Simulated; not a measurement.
**GaN: one atom moved over a plane**

The calculation used DFT PBE, scalar-relativistic, plane waves, PAW. The runs took a 420 eV cutoff, a Γ-centred 10×10×10 mesh and Gaussian smearing (0.05 eV). No spin polarisation. Energies are free energies at this smearing, counted from the undisturbed cell; pressure is positive in compression.

Reference structure (relaxed at this level; this zinc-blende form isn't the usual structure):

```xyz
2
Lattice="0.0000 2.2742 2.2742 2.2742 0.0000 2.2742 2.2742 2.2742 0.0000" Properties=species:S:1:pos:R:3 pbc="T T T"
Ga    0.0000    0.0000    0.0000
N     3.4114    3.4114    3.4114
```

Atom 2 (N) is moved by p along (0.707, 0.707, 0.000) and q along (0.000, 0.000, 1.000) (Å), all else fixed. Points are written (p, q).

p was sampled at -0.450, -0.225, 0.000, 0.225, 0.450 and q at -0.450, -0.225, 0.000, 0.225, 0.450.

**Question.** Where on the computed points is the energy highest, and how high?

**Answer.** At (-0.450, 0.450), (0.450, 0.450): 6.98 eV/cell.

**Question.** Away from (0, 0), which computed point is lowest?

**Answer.** (0.000, -0.225), (0.000, 0.225): 0.28 eV/cell.

The map, in eV/cell:

```
 p \ q  -0.450  -0.225  0.000  0.225  0.450
-0.450    0.85    0.66   1.36   3.38   6.98
-0.225    0.95    0.35   0.30   0.96   2.27
 0.000    1.02    0.28   0.00   0.28   1.02
 0.225    0.95    0.35   0.30   0.96   2.27
 0.450    0.85    0.66   1.36   3.38   6.98
```

Time and hardware: 13 of the runs behind this (PBE single point; inputs of 2 atoms) needed 0.84 to 5.5 s of wall time each (median 3.9 s), on 1 to 2 threads of Arm Neoverse V2 or Intel Xeon 6975P-C (Granite Rapids). Launch command of the longest: `dft run input.yaml --threads 2 --pin off --max-ram 5120MiB --backend cpu --events-out ev --progress --plain --runs-dir out`. The hosts were shared, and the program was a development build.
